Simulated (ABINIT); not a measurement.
# ZrC (Fm-3m) in ABINIT: settings compared

The runs below take ZrC through single point, relaxation of cell and atoms, with PBEsol, LDA, PBE.

All numbers are computed with ABINIT 10.8.3 (patched build); they aren't measurements. Logs are shortened: lines on timing, memory, paths and dates and some standing lists are left out, and cuts for length are marked. The log counts tension as positive stress, the text compression.

### Step 1. The crystal as given

It takes space group Fm-3m (No. 225, cubic). The conventional cell has a = 4.730 Å, b = 4.730 Å, c = 4.730 Å, α = 90.00°, β = 90.00°, γ = 90.00°. Zr (site symmetry m-3m) has 6 C at 2.37 Å as nearest neighbours. C (site symmetry m-3m) is surrounded by 6 Zr at 2.37 Å.

### Step 2. Single point, PBEsol

run.abi

```
# Pseudopotentials
pp_dirpath "./"
pseudos "Zr.upf, C.upf"

# Structure
acell 3*1.0 Angstrom
rprim
     0.0000000000     2.3650000000     2.3650000000
     2.3650000000     0.0000000000     2.3650000000
     2.3650000000     2.3650000000     0.0000000000
ntypat 2
znucl 40 6
natom 2
typat 1 2
xred
     0.5000000000     0.5000000000     0.5000000000
     0.0000000000     0.0000000000     0.0000000000

# Plane-wave basis
ecut 37.0

# k points
kptopt 1
ngkpt 8 8 8
nshiftk 1
shiftk 0.0 0.0 0.0

# Exchange and correlation
ixc -116133

# Bands and occupations
nband 12
occopt 3
tsmear 0.00183747

# SCF cycle
nstep 100
tolvrs 1.0e-10

# Output
iomode 3
prtwf 0
prtden 0
prteig 0
prtebands 0
enunit 1
```

Potentials or basis: PseudoDojo NC SR PBEsol v0.4.1 standard.

Run with:

```sh
> abinit run.abi > log 2>&1
```

run.abo:

```text
.Version 10.8.3 of ABINIT
 Symmetries : space group Fm -3 m (#225); Bravais cF (face-center cubic)
================================================================================
 Values of the parameters that define the memory need of the present run
     intxc =       0    ionmov =       0      iscf =       7    lmnmax =       6
     lnmax =       6     mgfft =      36  mpssoang =       3    mqgrid =    3001
     natom =       2  nloc_mem =       1    nspden =       1   nspinor =       1
    nsppol =       1      nsym =      48    n1xccc =    2501    ntypat =       2
    occopt =       3   xclevel =       2
       mpw =        1936          nfft =       46656          nkpt =          29
================================================================================
================================================================================

--------------------------------------------------------------------------------
------------- Echo of variables that govern the present computation ------------
--------------------------------------------------------------------------------
 -outvars: echo values of preprocessed input variables --------
            acell      1.8897261259E+00  1.8897261259E+00  1.8897261259E+00 Bohr
              amu      9.12240000E+01  1.20110000E+01
             ecut      3.70000000E+01 Hartree
           enunit           1
              ixc     -116133
         kptrlatt        8    0    0      0    8    0      0    0    8
          kptrlen      5.05632519E+01
            natom           2
            nband          12
            ngfft          36      36      36
             nkpt          29
            nstep         100
             nsym          48
           ntypat           2
           occopt           3
           prtden           0
        prtebands           0
           prteig           0
            prtwf           0
            rprim      0.0000000000E+00  2.3650000000E+00  2.3650000000E+00
                       2.3650000000E+00  0.0000000000E+00  2.3650000000E+00
                       2.3650000000E+00  2.3650000000E+00  0.0000000000E+00
          spgroup         225
           tolvrs      1.00000000E-10
           tsmear      1.83747000E-03 Hartree
            typat      1  2
           xangst      2.3650000000E+00  2.3650000000E+00  2.3650000000E+00
                       0.0000000000E+00  0.0000000000E+00  0.0000000000E+00
            xcart      4.4692022878E+00  4.4692022878E+00  4.4692022878E+00
                       0.0000000000E+00  0.0000000000E+00  0.0000000000E+00
             xred      5.0000000000E-01  5.0000000000E-01  5.0000000000E-01
                       0.0000000000E+00  0.0000000000E+00  0.0000000000E+00
            znucl       40.00000    6.00000

================================================================================

 chkinp: Checking input parameters for consistency.

================================================================================
== DATASET  1 ==================================================================

--- !DatasetInfo
iteration_state: {dtset: 1, }
dimensions: {natom: 2, nkpt: 29, mband: 12, nsppol: 1, nspinor: 1, nspden: 1, mpw: 1936, }
cutoff_energies: {ecut:  37.0, pawecutdg:  -1.0, }
electrons: {nelect:   1.60000000E+01, charge:   0.00000000E+00, occopt:   3.00000000E+00, tsmear:   1.83747000E-03, }
meta: {optdriver: 0, ionmov: 0, optcell: 0, iscf: 7, paral_kgb: 0, }
...

 Real(R)+Recip(G) space primitive vectors, cartesian coordinates (Bohr,Bohr^-1):
 R(1)=  0.0000000  4.4692023  4.4692023  G(1)= -0.1118768  0.1118768  0.1118768
 R(2)=  4.4692023  0.0000000  4.4692023  G(2)=  0.1118768 -0.1118768  0.1118768
 R(3)=  4.4692023  4.4692023  0.0000000  G(3)=  0.1118768  0.1118768 -0.1118768
 Unit cell volume ucvol=  1.7853363E+02 bohr^3
 Angles (23,13,12)=  6.00000000E+01  6.00000000E+01  6.00000000E+01 degrees

 getcut: wavevector=  0.0000  0.0000  0.0000  ngfft=  36  36  36
         ecut(hartree)=     37.000   => boxcut(ratio)=   2.08013

--- Pseudopotential description ------------------------------------------------
- pspini: atom type   1  psp file is ./Zr.upf
12 -116133 2 -1 1604                          pspcod,pspxc,lmax,lloc,mmax
     nproj     2     2     2

- pspini: atom type   2  psp file is ./C.upf
12 -116133 1 -1 1248                          pspcod,pspxc,lmax,lloc,mmax
     nproj     2     2     0

   3.71785570E+02                                ecore*ucvol(ha*bohr**3)
--------------------------------------------------------------------------------

================================================================================

--- !BeginCycle
iteration_state: {dtset: 1, }
solver: {iscf: 7, nstep: 100, nline: 4, wfoptalg: 0, }
tolerances: {tolvrs: 1.00E-10, }
...

     iter   Etot(hartree)      deltaE(h)  residm     vres2
 ETOT  1  -56.487186692424    -5.649E+01 1.032E-01 8.227E+02
 ETOT  2  -56.391397053010     9.579E-02 1.129E-01 1.390E+03
 ETOT  3  -56.668868799282    -2.775E-01 2.200E-02 7.506E-01
 ETOT  4  -56.669088265058    -2.195E-04 1.536E-03 3.703E-01
 ETOT  5  -56.669074473163     1.379E-05 1.275E-03 3.993E-01
 ETOT  6  -56.669154624994    -8.015E-05 2.230E-04 5.120E-02
 ETOT  7  -56.669166491813    -1.187E-05 4.555E-05 2.557E-04
 ETOT  8  -56.669166548227    -5.641E-08 3.286E-05 7.463E-06
 ETOT  9  -56.669166549821    -1.594E-09 5.094E-05 2.904E-07
 ETOT 10  -56.669166549885    -6.357E-11 2.342E-05 3.013E-09
 ETOT 11  -56.669166549886    -1.329E-12 5.748E-05 8.579E-12

 At SCF step   11       vres2   =  8.58E-12 < tolvrs=  1.00E-10 =>converged.

 Cartesian components of stress tensor (hartree/bohr^3)
  sigma(1 1)=  2.88430708E-04  sigma(3 2)=  0.00000000E+00
  sigma(2 2)=  2.88430708E-04  sigma(3 1)=  0.00000000E+00
  sigma(3 3)=  2.88430708E-04  sigma(2 1)=  0.00000000E+00

--- !ResultsGS
iteration_state: {dtset: 1, }
comment   : Summary of ground state results
lattice_vectors:
- [  0.0000000,   4.4692023,   4.4692023, ]
- [  4.4692023,   0.0000000,   4.4692023, ]
- [  4.4692023,   4.4692023,   0.0000000, ]
lattice_lengths: [   6.32041,    6.32041,    6.32041, ]
lattice_angles: [ 60.000,  60.000,  60.000, ] # degrees, (23, 13, 12)
lattice_volume:   1.7853363E+02
convergence: {deltae: -1.329E-12, res2:  8.579E-12, residm:  5.748E-05, diffor: null, }
etotal    :  -5.66691665E+01
entropy   :   0.00000000E+00
fermie    :   4.02644723E-01
cartesian_stress_tensor: # hartree/bohr^3
- [  2.88430708E-04,   0.00000000E+00,   0.00000000E+00, ]
- [  0.00000000E+00,   2.88430708E-04,   0.00000000E+00, ]
- [  0.00000000E+00,   0.00000000E+00,   2.88430708E-04, ]
pressure_GPa:  -8.4859E+00
xred      :
- [  5.0000E-01,   5.0000E-01,   5.0000E-01, Zr]
- [  0.0000E+00,   0.0000E+00,   0.0000E+00,  C]
cartesian_forces: # hartree/bohr
- [ -0.00000000E+00,  -0.00000000E+00,  -0.00000000E+00, ]
- [ -0.00000000E+00,  -0.00000000E+00,  -0.00000000E+00, ]
force_length_stats: {min:   0.00000000E+00, max:   0.00000000E+00, mean:   0.00000000E+00, }
...

 Integrated electronic density in atomic spheres:
 ------------------------------------------------
 Atom  Sphere_radius  Integrated_density
    1        2.00000          8.34888795
    2        2.00000          3.75667891
================================================================================

 ----iterations are completed or convergence reached----

 Mean square residual over all n,k,spin=   19.530E-08; max=  57.477E-06
 reduced coordinates (array xred) for    2 atoms
       0.500000000000      0.500000000000      0.500000000000
       0.000000000000      0.000000000000      0.000000000000
 rms dE/dt=  0.0000E+00; max dE/dt=  0.0000E+00; dE/dt below (all hartree)
    1       0.000000000000      0.000000000000      0.000000000000
    2       0.000000000000      0.000000000000      0.000000000000

 cartesian coordinates (angstrom) at end:
    1      2.36500000000000     2.36500000000000     2.36500000000000
    2      0.00000000000000     0.00000000000000     0.00000000000000

 cartesian forces (hartree/bohr) at end:
    1     -0.00000000000000    -0.00000000000000    -0.00000000000000
    2     -0.00000000000000    -0.00000000000000    -0.00000000000000
 frms,max,avg= 0.0000000E+00 0.0000000E+00   0.000E+00  0.000E+00  0.000E+00 h/b

 cartesian forces (eV/Angstrom) at end:
    1     -0.00000000000000    -0.00000000000000    -0.00000000000000
    2     -0.00000000000000    -0.00000000000000    -0.00000000000000
 frms,max,avg= 0.0000000E+00 0.0000000E+00   0.000E+00  0.000E+00  0.000E+00 e/A
 length scales=  1.889726125908  1.889726125908  1.889726125908 bohr
              =  1.000000000000  1.000000000000  1.000000000000 angstroms
 Fermi (or HOMO) energy (eV) =  10.95652   Average Vxc (eV)= -12.45400
 Eigenvalues (   eV  ) for nkpt=  29  k points:
 kpt#   1, nband= 12, wtk=  0.00195, kpt=  0.0000  0.0000  0.0000 (reduced coord)
 -37.06413  -14.81659  -14.81659  -14.81659   -0.22692   11.95995   11.95995   11.95995
  12.04990   12.04990   12.04990   13.75474
 prteigrs : prtvol=0 or 1, do not print more k-points.

--- !EnergyTerms
iteration_state     : {dtset: 1, }
comment             : Components of total free energy in Hartree
kinetic             :  1.82806590863337E+01
hartree             :  6.35728909260138E+00
xc                  : -1.20706584082309E+01
Ewald energy        : -4.68871307916027E+01
psp_core            :  2.08243999596670E+00
local_psp           : -2.95323582067016E+01
non_local_psp       :  5.10069893967111E+00
internal            : -5.66690602919623E+01
'-kT*entropy'       : -1.06257923565564E-04
total_energy        : -5.66691665498859E+01
total_energy_eV     : -1.54204657922677E+03
band_energy         : -4.04972397173939E+00
...

 Cartesian components of stress tensor (hartree/bohr^3)
  sigma(1 1)=  2.88430708E-04  sigma(3 2)=  0.00000000E+00
  sigma(2 2)=  2.88430708E-04  sigma(3 1)=  0.00000000E+00
  sigma(3 3)=  2.88430708E-04  sigma(2 1)=  0.00000000E+00

-Cartesian components of stress tensor (GPa)         [Pressure= -8.4859E+00 GPa]
- sigma(1 1)=  8.48592440E+00  sigma(3 2)=  0.00000000E+00
- sigma(2 2)=  8.48592440E+00  sigma(3 1)=  0.00000000E+00
- sigma(3 3)=  8.48592440E+00  sigma(2 1)=  0.00000000E+00

== END DATASET(S) ==============================================================
================================================================================

 -outvars: echo values of variables after computation  --------
            acell      1.8897261259E+00  1.8897261259E+00  1.8897261259E+00 Bohr
           etotal     -5.6669166550E+01
            fcart     -0.0000000000E+00 -0.0000000000E+00 -0.0000000000E+00
                      -0.0000000000E+00 -0.0000000000E+00 -0.0000000000E+00
            rprim      0.0000000000E+00  2.3650000000E+00  2.3650000000E+00
                       2.3650000000E+00  0.0000000000E+00  2.3650000000E+00
                       2.3650000000E+00  2.3650000000E+00  0.0000000000E+00
           strten      2.8843070787E-04  2.8843070787E-04  2.8843070787E-04
                       0.0000000000E+00  0.0000000000E+00  0.0000000000E+00
           xangst      2.3650000000E+00  2.3650000000E+00  2.3650000000E+00
                       0.0000000000E+00  0.0000000000E+00  0.0000000000E+00
             xred      5.0000000000E-01  5.0000000000E-01  5.0000000000E-01
                       0.0000000000E+00  0.0000000000E+00  0.0000000000E+00
 Calculation completed.
```

It took 23 s on 1 thread of Arm Neoverse V1, shared host; peak memory 0.07 GiB.

What came out:

```
Free energy                                           : -1542.0466 eV
Pressure                                              : -8.5 GPa
Band gap on the k mesh                                : none (metal or under the smearing width)
Valence electrons inside the program's atomic spheres : Zr 8.35; C 3.76
```

Levels at points of the mesh, in eV from the Fermi level:
| k point | band 5 | band 6 | band 7 | band 8 | band 9 | band 10 | band 11 | band 12 |
| --- | --- | --- | --- | --- | --- | --- | --- | --- |
| (0.00, 0.00, 0.00) | -11.18 | 1.00 | 1.00 | 1.00 | 1.09 | 1.09 | 1.09 | 2.80 |
| (0.50, 0.00, 0.00) | -8.15 | -5.22 | -2.84 | -2.84 | 4.44 | 4.44 | 5.25 | 6.47 |
| (0.50, 0.50, 0.00) | -9.98 | -2.05 | -1.71 | 0.10 | 0.10 | 4.41 | 5.58 | 5.58 |

[end of part 1 of 2]
